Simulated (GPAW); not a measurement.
Input of a GPAW 26.7.0 run:

The input run.py:

```python
from ase import Atoms
from ase.filters import FrechetCellFilter
from ase.io import write
from ase.optimize import BFGS
from gpaw import GPAW, PW, setup_paths

setup_paths.insert(0, '.')

atoms = Atoms(['Ti'],
              cell=[[0.0, 2.03, 2.03],
                    [2.03, 0.0, 2.03],
                    [2.03, 2.03, 0.0]],
              scaled_positions=[[0.0, 0.0, 0.0]],
              pbc=True)

calc = GPAW(mode=PW(600),
            xc='PBEsol',
            kpts={'size': (11, 11, 11), 'gamma': True},
            occupations={'name': 'fermi-dirac', 'width': 0.05},
            nbands=14,
            convergence={'density': 1e-05, 'forces': 0.0001},
            maxiter=150,
            txt='gpaw.txt')
atoms.calc = calc
opt = BFGS(FrechetCellFilter(atoms), trajectory='relax.traj', logfile='-')
done = opt.run(fmax=0.02, steps=60)
calc.write('gs.gpw')
write('result.traj', atoms)
print('Converged:', done)
print('Cell:', atoms.cell.cellpar().round(4))
print('Volume:', round(atoms.get_volume(), 4))
print(atoms.get_scaled_positions().round(5))
```

Potentials or basis: PAW data sets generated in the run's folder for this functional, pw.

Command:

```console
$ gpaw-setup -f PBEsol Ti
$ OMP_NUM_THREADS=1 python run.py
```

Q: Estimate the band gap on the k mesh.

A: None (metal or under the smearing width).

Q: Predict the relaxed cell.

A: a = 2.863 Å, b = 2.863 Å, c = 2.863 Å, α = 60.00°, β = 60.00°, γ = 60.00°.

Q: Estimate the space group after relaxing (to 0.05 Å).

A: Fm-3m (No. 225).

Step by step:
```tsv
step	energy change (eV)	largest force (eV/Å)	pressure (GPa)	volume (Å³)
1	0.0000	0.0000	-0.95	16.73
2	0.0001	0.0000	-0.47	16.66
3	0.0003	0.0000	0.00	16.59
```

Caveat: the real-space grid changes only in steps as the cell moves.

Time and hardware: the PBEsol cell relaxation behind this needed 23 s on one thread of Arm Neoverse V2. The host was shared with other jobs, which can slow a run.
